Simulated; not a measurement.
Method: DFT PBE, scalar-relativistic, plane waves, PAW. All cells share a 420 eV cutoff and Γ-centred k meshes spaced at most about 0.3 Å⁻¹ (2π included). No spin polarisation in the final relaxations.

Temperature and zero-point effects are left out.

Two forms of SiS2 were relaxed alike.

A.

Space group I-42d (No. 122). a = 5.646 Å, b = 5.646 Å, c = 8.726 Å, α = 90.00°, β = 90.00°, γ = 90.00°
```json
{"atom": "Si", "site": "4a", "symmetry": "-4..", "x": "0.0000", "y": "0.0000", "z": "0.0000"}
{"atom": "S", "site": "8d", "symmetry": ".2.", "x": "0.2139", "y": "0.2500", "z": "0.1250"}
```

B.

Space group Ibam (No. 72). a = 6.394 Å, b = 11.002 Å, c = 5.594 Å, α = 90.00°, β = 90.00°, γ = 90.00°
```
atom  site  symmetry       x       y       z
  Si    4a       222  0.0000  0.0000  0.7500
   S    8j       ..m  0.8194  0.8953  0.0000
```

**Question.** Which is lower in energy, and by how much?

**Answer.** B is lower, by 51 meV/atom. A has space group I-42d (No. 122), 23.2 Å³/atom and a gap of 3.29 eV on its mesh; B has space group Ibam (No. 72), 32.8 Å³/atom and a gap of 3.09 eV. In A, Si is surrounded by 4 S at 2.15 Å; around S lie 2 Si at 2.15 Å. In B, around Si lie 4 S at 2.15 Å and 2 Si at 2.80 Å; S is surrounded by 2 Si at 2.15 Å. Origin: A is a cell as deposited in COD, relaxed; B is a cell as deposited in COD, relaxed.

No dispersion correction is applied, so the spacing and binding between layers, chains or molecules are poorly described (Ibam), and this can change margins and order among such cells. Kohn–Sham gaps at this level usually fall short of measured ones.

Of two of the runs behind this (PBE cell relaxation; inputs of 6 atoms), the shorter took 23 s of wall time and the longer 63 s, on one thread of Arm Neoverse V1. Launch command: `dft run input.yaml --threads 1 --pin off --max-ram 2560MiB --backend cpu --events-out ev --progress --plain --runs-dir out`. The hosts were shared, and the program was a development build.
